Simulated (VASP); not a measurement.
The system is Mg3Fe.

```xyz
4
Lattice="2.9334 0.0000 0.0000 0.0000 4.6696 0.0000 0.0000 0.0000 5.1488" Properties=species:S:1:pos:R:3 pbc="T T T"
Fe    0.0000    0.0000    0.8177
Mg    0.0000    2.3348    4.4169
Mg    1.4667    2.3348    1.6485
Mg    1.4667    0.0000    3.4146
```

The cell comes from a database or a generator and needn't be the stable form of this composition.

Program: VASP 6.6.1. Alike in all runs: potentials or basis VASP PAW PBE potentials, release 64 (Fe, Mg); cell as given; k mesh 9 × 6 × 5.

Q: Order these runs on this cell by their pressure, lowest first.
A. level PBEsol+D3+U; spin collinear, random start; U Fe d U = 1 eV; fixed moment (μB) 0; cutoff (eV) 500; smearing gaussian 0.05 eV; further INCAR settings ALGO = Normal; EDIFF = 1e-06
B. level PBE; spin collinear, ferromagnetic start; cutoff (eV) 520; smearing gaussian 0.1 eV; further INCAR settings ALGO = Normal; EDIFF = 1e-07
C. level revPBE+D2+U; spin collinear, ferromagnetic start; U Fe d U = 7 eV; cutoff (eV) 450; smearing gaussian 0.05 eV; further INCAR settings ALGO = Normal; EDIFF = 1.00e-07; other keys ENCUT = 450; LMAXMIX = 4

A: A (-2.9 GPa), B (3.0 GPa), C (10.5 GPa).

Caveats: the PAW data sets were made with another functional, which shifts forces and pressure a little (some runs); the U is typed as a test and isn't derived for this compound (some runs); the moment is held away from its start (some runs); the total moment is fixed, so each spin has its own Fermi level (some runs); atom-pairwise D2, TS and ULG terms overbind metals (some runs); pairwise dispersion overbinds metals, which lowers pressure and volume (some runs).

Timing: 3 timed runs behind this (inputs of 4 atoms) needed 3 to 4.3 min of wall time each, on one MPI rank of Intel Xeon Platinum 8375C (Ice Lake). Among them: PBE single point, 3.4 min. The hosts were shared with other jobs.
